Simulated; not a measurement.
## IrW: frozen-core PAW against all-electron methods

```
Ir W
1.0
     4.45200    0.00000    0.00000
     0.00000    2.76000    0.00000
     0.00000    0.00000    4.81100
Ir W
2 2
Direct
  0.25000 0.50000 0.66700
  0.75000 0.50000 0.33300
  0.25000 0.00000 0.16700
  0.75000 0.00000 0.83300
```

Atoms are numbered in the order listed.

The geometry is COD entry 1523681, unchecked; take it as a test cell.

No spin–orbit coupling, which matters for the heavy atoms here.

Levels of theory: DFT, PBE, PAW with the program's default frozen-core files, scalar-relativistic; DFT, PBE, all-electron LAPW, scalar-relativistic.

For PAW: a Γ-centred 8×13×8 k mesh, Fermi–Dirac smearing of 0.05 eV, cutoff 420 eV, no spin polarisation. LAPW targets a basis error of 1 meV/atom. The runs share mesh, smearing and spin set-up. Plane-wave (PAW) pressures include the program's estimate of the Pulay term.

Stress and pressure are positive in compression.

Levels count from the Fermi level.

```json
{"quantity": "pressure (GPa)", "PAW": "8.35", "LAPW": "8.41"}
{"quantity": "stress xx (GPa)", "PAW": "8.12", "LAPW": "8.18"}
{"quantity": "stress yy (GPa)", "PAW": "7.38", "LAPW": "7.43"}
{"quantity": "stress zz (GPa)", "PAW": "9.55", "LAPW": "9.61"}
{"quantity": "force on Ir1, z (eV/Å)", "PAW": "0.787", "LAPW": "0.783"}
{"quantity": "force on W3, z (eV/Å)", "PAW": "0.386", "LAPW": "0.388"}
{"quantity": "highest filled level at Y (eV)", "PAW": "-0.204", "LAPW": "-0.203"}
{"quantity": "lowest empty level at Y (eV)", "PAW": "1.371", "LAPW": "1.370"}
{"quantity": "highest filled level at U (eV)", "PAW": "-0.914", "LAPW": "-0.914"}
{"quantity": "lowest empty level at U (eV)", "PAW": "1.677", "LAPW": "1.677"}
{"quantity": "highest filled level at Γ (eV)", "PAW": "-0.291", "LAPW": "-0.291"}
{"quantity": "lowest empty level at Γ (eV)", "PAW": "0.429", "LAPW": "0.427"}
```

PAW's pressure differs from the LAPW value by -0.06 GPa.

Timing: of two timed runs behind this (inputs of 4 atoms), the shorter needed 1.8 min of wall time and the longer 16 min, on one thread (processor not recorded). The program was a development build.
